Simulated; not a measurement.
Method: DFT PBE, scalar-relativistic, plane waves, PAW. Settings: cutoff 420 eV, Γ-centred meshes no coarser than 0.19 Å⁻¹ for metals and 0.3 Å⁻¹ for insulators (2π included), Gaussian smearing.

These are static lattice energies at zero pressure. Only the structures computed here compete, so a lower one can exist. No dispersion correction is applied, so the spacing between layers, chains or molecules is poorly fixed, and with it the volume and density (PH4I P4/nmm, PH4I I4_1/amd). Spin–orbit coupling is left out. No run is spin-polarised.

**Question.** Order these relaxed structures of PH4I by energy, lowest first, with the energy over the lowest of them.
A.

```xyz
12
Lattice="6.4428 0.0000 0.0000 0.0000 6.4428 0.0000 0.0000 0.0000 4.6429" Properties=species:S:1:pos:R:3 pbc="T T T"
H     4.3748    3.2214    0.8300
H     0.0000    1.1534    0.8300
H     0.0000    5.2894    0.8300
H     2.0680    3.2214    0.8300
H     1.1534    0.0000    3.8129
H     5.2894    0.0000    3.8129
H     3.2214    4.3748    3.8129
H     3.2214    2.0680    3.8129
P     3.2214    3.2214    0.0000
P     0.0000    0.0000    0.0000
I     3.2214    0.0000    1.8961
I     0.0000    3.2214    2.7468
```

B.

```xyz
12
Lattice="-3.5561 3.5561 4.1196 3.5561 -3.5561 4.1196 3.5561 3.5561 -4.1196" Properties=species:S:1:pos:R:3 pbc="T T T"
H     3.5561    2.3658   -0.8190
H     4.7463    0.0000    1.2408
H     0.0000    1.1903    3.3006
H     2.3658    0.0000    1.2408
H     3.5561    1.1903    2.8788
H     1.1903    0.0000    4.9386
H     3.5561   -1.1903    2.8788
H     2.3658    3.5561    0.8190
P     3.5561    0.0000    2.0598
P     0.0000    0.0000    4.1196
I     0.0000    3.5561    2.0598
I     0.0000    0.0000    0.0000
```

**Answer.** A (0 meV/atom), B (75 meV/atom).

Wall times, where recorded: PBE relaxation (2 atoms), 9.1 s on one thread; PBE cell relaxation (4 runs, 4 to 12 atoms), 69 s to 2.5 min each on 1 to 4 threads. They ran on Arm Neoverse V2 (where recorded). This isn't a like-for-like benchmark. Some hosts were shared, and the program was a development build.
